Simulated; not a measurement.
# InSb: the change of pressure with displacement

Results calculated with an electronic-structure code, not measured. All atoms of one element of a crystal moved along a line, all else fixed, by plane-wave density functional theory with PAW datasets, free energies less that of the undisturbed cell, pressure positive in compression; scalar-relativistic.

The cell before atoms are moved (space group Imm2, No. 44):
```
cell vectors (Å)
  -2.9265     3.0794     1.5804
   2.9265    -3.0794     1.5804
   2.9265     3.0794    -1.5804
atoms (fractions of the cell vectors)
In  0.59770  0.09770  0.50000
Sb  0.15150  0.15150  0.00000
```

Settings of every row: functional PBEsol; dispersion none; spin none; wave cutoff 420 eV; k mesh 10x10x10; occupations gaussian; smearing width 0.15 eV; k shift 0x0x0; start as given; moved element Sb; direction 0, -0.99848, -0.05519 Cartesian unit vector.

Limits: coarse k mesh; reference crystal is not relaxed; the cell comes from a prototype or a list of computed structures and needn't be the stable phase.

```
row  displacement (Å)  pressure (GPa)  energy change (eV a cell)  force along direction (eV/Å summed over the moved atoms)
  1              -0.5           2.081                     0.4878                                                    2.6089
  2            -0.375          -0.314                     0.2339                                                    1.5256
  3             -0.25          -1.832                     0.0911                                                    0.8116
  4            -0.125          -2.673                     0.0208                                                    0.3437
  5                 0          -2.943                          0                                                   -0.0011
  6             0.125          -2.672                     0.0212                                                   -0.3487
  7              0.25          -1.824                     0.0926                                                   -0.8254
  8             0.375          -0.289                     0.2382                                                   -1.5574
  9            0.4375               ?                          ?                                                         ?
 10               0.5           2.139                     0.4979                                                   -2.6744
```

Question: what pressure should row 9 give?

Worked fit of pressure. Take t = displacement, in Å. The shown rows have t = -0.5, -0.375, -0.25, -0.125, 0, 0.125, 0.25, 0.375, 0.5. Least squares give pressure = −3.0386 + 0.0432 × t + 20.2883 × t² GPa; a straight line predicts inner rows, each left out in turn, worse (root mean square 1.6 against 0.11 GPa). The rows lie off it by 0.069, -0.112, -0.051, 0.054, 0.096, 0.044, -0.064, -0.120, 0.084 (root mean square 0.081 GPa). The withheld row has t = 0.4375, so the fit gives −3.0386 + 0.0432 × (0.4375) + 20.2883 × (0.4375)² = 0.864 GPa.

The calculation gave 0.796 GPa. The fit lies 0.068 GPa (8.5 % of the value, 1.3 % of the column's range) above it; its largest miss of a shown row is 0.120 GPa.

The other values of row 9: energy change 0.3506 eV a cell; force along direction -2.0589 eV/Å summed over the moved atoms.
